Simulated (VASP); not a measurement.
This VASP 6.6.1 run on Pb needs a look.

Contents of INCAR:

```
PREC = Accurate ; ENCUT = 520
EDIFF = 1E-6 ; ISMEAR = -1
SIGMA = 0.05 ; LREAL = F
LASPH = T ; NELM = 94
ALGO = Fast ; ISIF = 2
LWAVE = F ; LCHARG = F
GGA = PE ; IBRION = 2
NSW = 30 ; EDIFFG = -0.01
```

Contents of KPOINTS:

```
Automatic mesh
0
Gamma
  1 1 1
```

Contents of POSCAR:

```
Pb
1.0
    3.3408000000      0.0000000000      0.0000000000
   -1.6704000000      3.0137684052      0.0000000000
    0.0000000000      0.0000000000      5.5900000000
Pb
2
Direct
    0.6666666667      0.3333333333      0.7500000000
    0.3333333333      0.6666666667      0.2500000000
```

Potentials or basis: VASP PAW PBE potentials, release 64 (Pb_d).

The run is started by

```bash
$ cat potpaw_PBE.64/Pb_d/POTCAR > POTCAR
$ mpirun -np 1 vasp_std > vasp.out
```

OUTCAR:

```text
PREC = Accurate
   ENCUT = 520
   EDIFF = 1E-6
   ISMEAR = -1
   LREAL = F
   LASPH = T
   NELM = 94
   ISIF = 2
   GGA = PE
   IBRION = 2
   NSW = 30
   EDIFFG = -0.01

 ion  position               nearest neighbor table
   1  0.667  0.333  0.750-   2 3.41   2 3.41   2 3.41   2 3.41   2 3.44   2 3.44
   2  0.333  0.667  0.250-   1 3.41   1 3.41   1 3.41   1 3.41   1 3.44   1 3.44

  LATTYP: Found a base centered orthorhombic cell.
 ALAT       =     3.3408000000
 B/A-ratio  =     1.8042195912
 C/A-ratio  =     1.6732519157

  Lattice vectors:

 A1 = (   1.6704000000,  -3.0137684052,   0.0000000000)
 A2 = (   1.6704000000,   3.0137684052,   0.0000000000)
[... 301 lines left out ...]

 number of electron      28.0000005 magnetization

 Free energy of the ion-electron system (eV)
  ---------------------------------------------------
[... 1 line left out ...]
  ext. energy  EPLUGINS =         0.00000000
  ---------------------------------------------------
  free energy    TOTEN  =        -4.93935231 eV

  energy without entropy =       -4.93935223  energy(sigma->0) =       -4.93935227

 E-fermi :  14.2534     XC(G=0): -10.4858

 val. band max:       13.3655100729   @ k =   0.0000   0.0000   0.0000
 cond. band min:      15.1415556046   @ k =   0.0000   0.0000   0.0000
[... 1 line left out ...]
 Fermi energy:        14.2534159777

[... 21 lines left out ...]
------------------------ aborting loop because EDIFF is reached ----------------------------------------

  FORCE on cell =-STRESS in cart. coord.  units (eV):
  Direction    XX          YY          ZZ          XY          YZ          ZX
  --------------------------------------------------------------------------------------
  -------------------------------------------------------------------------------------
  Total      -26.0844638     24.2104986      0.5252145      0.0000000      0.0000000      0.0000000
  in kB     -742.5408244    689.1950592     14.9511682      0.0000000      0.0000000      0.0000000
  external PRESSURE =     -12.7981990 kB  Pullay stress =       0.0000000 kB
[... 17 lines left out ...]
  FREE ENERGIE OF THE ION-ELECTRON SYSTEM (eV)
  ---------------------------------------------------
  free  energy   TOTEN  =        -4.9393523070 eV

  energy  without entropy=       -4.9393522341  energy(sigma->0) =       -4.93935227

 reached required accuracy - stopping structural energy minimisation
```

On the terminal:

```text
POSCAR found type information on POSCAR Pb
[... 28 lines left out ...]
 reached required accuracy - stopping structural energy minimisation
```

Question: How did it end, and where is the flaw?

Answer: Self-consistency was reached. The input holds a flaw that was put in on purpose: one k point for a small cell (k = 1 × 1 × 1). The program doesn't stop on it, so the numbers can't be trusted though the run ends normally.

Timing: the PBE relaxation behind this (2 atoms in its input) took 12 s (wall time) on one MPI rank of Intel Xeon 6975P-C (Granite Rapids). The host was shared, so the time is rough.
